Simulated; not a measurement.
# SrPb3: energy and pressure over a range of volumes

The task here is to estimate one member of a computed series from the others.

Method: DFT LDA, scalar-relativistic.

## The structure to begin with

It takes space group P4/mmm (No. 123, tetragonal). Conventional cell: a = 4.955 Å, b = 4.955 Å, c = 5.025 Å, α = 90.00°, β = 90.00°, γ = 90.00°. Sr (site symmetry 4/mmm) has 12 Pb at 3.50 to 3.53 Å in its first shell of neighbours. Around Pb (site symmetry 4/mmm) lie 4 Sr at 3.50 Å and 8 Pb at 3.53 Å. Pb (site symmetry mmm) has 8 Pb at 3.50 to 3.53 Å and 4 Sr at 3.53 Å in its first shell of neighbours.

As a file:

```
CELL_PARAMETERS angstrom
4.95500 0.00000 0.00000
0.00000 4.95500 0.00000
0.00000 0.00000 5.02500
ATOMIC_POSITIONS crystal
Sr 0.00000 0.00000 0.00000
Pb 0.50000 0.50000 0.00000
Pb 0.00000 0.50000 0.50000
Pb 0.50000 0.00000 0.50000
```

Atoms are numbered in the order of the input: Sr1, Pb2, Pb3, Pb4.

Set-up of the first run:

The input, input.yaml:

```yaml
crystal:
  lattice:
    - [4.8538491687, 0.0, 0.0]
    - [0.0, 4.8538491687, 0.0]
    - [0.0, 0.0, 4.9224201963]
  atoms:
    - { symbol: Sr, position: [0.0, 0.0, 0.0] }
    - { symbol: Pb, position: [0.5, 0.5, 0.0] }
    - { symbol: Pb, position: [0.0, 0.5, 0.5] }
    - { symbol: Pb, position: [0.5, 0.0, 0.5] }
kpoints:
  mp_grid: { grid: [7, 7, 7] }
  band_path:
    path:
      - [0.0, 0.0, 0.0]
      - [0.0, 0.5, 0.0]
      - [0.5, 0.5, 0.0]
      - [0.0, 0.0, 0.0]
      - [0.0, 0.0, 0.5]
      - [0.0, 0.5, 0.5]
      - [0.5, 0.5, 0.5]
      - [0.0, 0.0, 0.5]
      - [0.0, 0.5, 0.0]
    npoints: 5
scf:
  occupations: { method: fermi_dirac, width: 0.03 }
hamiltonian:
  xc: lda
  pseudopotentials: { kind: all_electron, lapw: { basis_error: 0.001 } }
output:
  forces: true
  stress: true
  eigenvalues: true
```

The run is started by

```console
> dft run input.yaml --threads 1 --pin off --max-ram 4096MiB --backend cpu --events-out ev --progress --plain --runs-dir out
```

Steps of the session up to this table: Volume × 0.94, LAPW; Volume × 0.94, PAW; Volume × 0.94, crystal datasets; Volume × 0.98, LAPW; Volume × 0.98, PAW; Volume × 0.98, crystal datasets; Volume × 1.01, LAPW; Volume × 1.01, PAW; Volume × 1.01, crystal datasets; Volume × 1.04, LAPW; Volume × 1.04, PAW; Volume × 1.04, crystal datasets.

One of the session's tables, all rows but one given; the rest of the session is left out.

| method | volume (Å³/atom) | pressure (GPa) |
| --- | --- | --- |
| LAPW | 28.993 | -0.04 |
| LAPW | 30.227 | -1.74 |
| LAPW | 31.152 | -2.77 |
| LAPW | 32.077 | -3.62 |
| PAW | 28.993 | ? |
| PAW | 30.227 | -1.74 |
| PAW | 31.152 | -2.77 |
| PAW | 32.077 | -3.62 |
| crystal datasets | 28.993 | -0.04 |
| crystal datasets | 30.227 | -1.74 |
| crystal datasets | 31.152 | -2.77 |
| crystal datasets | 32.077 | -3.62 |

Q: Estimate the row for PAW, 28.993 from the others.

The run gave: pressure (GPa): -0.05. In the column «pressure (GPa)» it lies between crystal datasets, 30.227 (-1.74) and LAPW, 28.993 (-0.04).

Caveats from the session: Warnings in the runs' records: gradients without spin orbit, crystal datasets made.

Time and hardware: 12 timed runs behind this (inputs of 4 atoms) took 15 s to 1.9 min of wall time each (median 24 s), on one thread of Arm Neoverse V1. The hosts were shared, and the program was a development build.
